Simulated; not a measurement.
# Cu2O: a line through a two-coordinate scan

How does the energy of Cu₂O (Pn-3m, No. 224; 6 atoms in the cell) vary with volume per atom, at c/a of the conventional cell = 0.941?

The COD entry's cell or inner coordinates are ideal or old and differ from later refinements, so a difference from it is no clean test against experiment.

Program: an electronic-structure code. Level of theory: DFT PBE+U, scalar-relativistic, plane waves, PAW. These are calculated values, not measurements.

17 further runs of the same task are left out: 17 set aside as unsound or not needed. Runs told in other sessions of the task aren't counted.

## (1) The structure to begin with

It takes space group Pn-3m (No. 224, cubic). Conventional cell: a = 4.332 Å, b = 4.332 Å, c = 4.332 Å, α = 90.00°, β = 90.00°, γ = 90.00°. Cu (site symmetry -3m) has 2 O at 1.88 Å in its first shell of neighbours. Around O (site symmetry -43m) lie 4 Cu at 1.88 Å.

As a file:

```cif
data_structure
_symmetry_space_group_name_H-M 'P 1'
_symmetry_Int_Tables_number 1
_cell_length_a 4.3321
_cell_length_b 4.3321
_cell_length_c 4.3321
_cell_angle_alpha 90.000
_cell_angle_beta 90.000
_cell_angle_gamma 90.000
_cell_volume 81.30
loop_
_atom_site_label
_atom_site_type_symbol
_atom_site_fract_x
_atom_site_fract_y
_atom_site_fract_z
_atom_site_occupancy
Cu1 Cu 0.25000 0.25000 0.25000 1
Cu2 Cu 0.25000 0.75000 0.75000 1
Cu3 Cu 0.75000 0.75000 0.25000 1
Cu4 Cu 0.75000 0.25000 0.75000 1
O1 O 0.00000 0.00000 0.00000 1
O2 O 0.50000 0.50000 0.50000 1
```

It is the result of an earlier relaxation at this level (volume 13.55 Å³/atom; gap on the mesh: 0.68 eV).

## (2) Plan of the line

The energy is mapped over volume and the cell's shape.

First coordinate, volume per atom: 7 values from 11.38 to 15.72 Å³. Second coordinate, c/a of the conventional cell: 7 values from 0.834 to 1.200.

Nothing else is relaxed (symmetry fixes all fractional coordinates). Energies count from the relaxed crystal. Points are written as (first, second).

## (3) The run at (11.38 Å³, 0.941)

Contents of input.yaml:

```yaml
crystal:
  lattice:
    - [4.1710431824, 0.0, 0.0]
    - [0.0, 4.1710431824, 0.0]
    - [0.0, 0.0, 3.925368739]
  atoms:
    - { symbol: Cu, position: [0.25, 0.25, 0.25] }
    - { symbol: Cu, position: [0.25, 0.75, 0.75] }
    - { symbol: Cu, position: [0.75, 0.75, 0.25] }
    - { symbol: Cu, position: [0.75, 0.25, 0.75] }
    - { symbol: O, position: [0.0, 0.0, 0.0] }
    - { symbol: O, position: [0.5, 0.5, 0.5] }
basis:
  ecutwfc: 520.0
kpoints:
  mp_grid: { grid: [8, 8, 8] }
hamiltonian:
  xc: pbe
  pseudopotentials: { kind: paw, paw: { folder: soft_1 } }
  hubbard: { sites: [{ species: Cu, l: d, u_eff: 4.0 }] }
scf:
  occupations: { method: gaussian, width: 0.05 }
output:
  forces: true
  stress: true
  eigenvalues: true
```

Started as:

```sh
dft run input.yaml --threads 2 --pin off --max-ram 4096MiB --backend cpu --events-out ev --progress --plain --runs-dir out
```

Further runs follow: the other points of the line.

**Question.** What will these runs give? Wanted: for each run, volume per atom; energy; slope; pressure.

**Answer**, as computed:

| volume per atom (Å³) | step | energy (meV/atom) | slope (meV/atom per Å³) | pressure (GPa) | band gap on the k-mesh (eV) |
| --- | --- | --- | --- | --- | --- |
| 11.38 | 3 | 152 | −166 | 26.6 | 0.99 |
| 12.11 | 4 | 61 | −92 | 14.8 | 0.82 |
| 12.83 | 5 | 14 | −39 | 6.2 | 0.68 |
| 13.55 | 6 | 1.3 | 1 | −0.1 | 0.56 |
| 14.27 | 7 | 13 | 30 | −4.7 | 0.46 |
| 15.00 | 8 | 42 | 51 | −8.1 | 0.38 |
| 15.72 | – | 85 | 66 | −10.6 | 0.30 |

Energies count from the relaxed crystal. Rows without a step come from runs not printed here or follow by symmetry. Slopes come from the forces (and the stress, where the cell changes), not from differences of energies.

In words: The lowest point computed on the line is at 13.55 Å³, 1.3 meV/atom from the zero. Energies and slopes round the minimum, fitted together, put the minimum at 13.536 Å³, with a curvature of about 47 meV/atom per (Å³)². V·d²E/dV² there is about 100 GPa, a bulk modulus under this line's constraint. The well is lopsided: two grid steps out, the energy rises by 59 meV/atom towards smaller values and 41 meV/atom towards larger ones. The highest point computed, at 11.38 Å³, lies 151 meV/atom above the lowest. This is one cut through a surface in two coordinates; the map's lowest point lies off it.

Time and hardware: 7 of the runs behind this (inputs of 6 atoms) took 29 s to 26 min of wall time each (median 33 s), on 2 threads of Arm Neoverse N1. The hosts were shared, so the times are rough. The program was a development build.
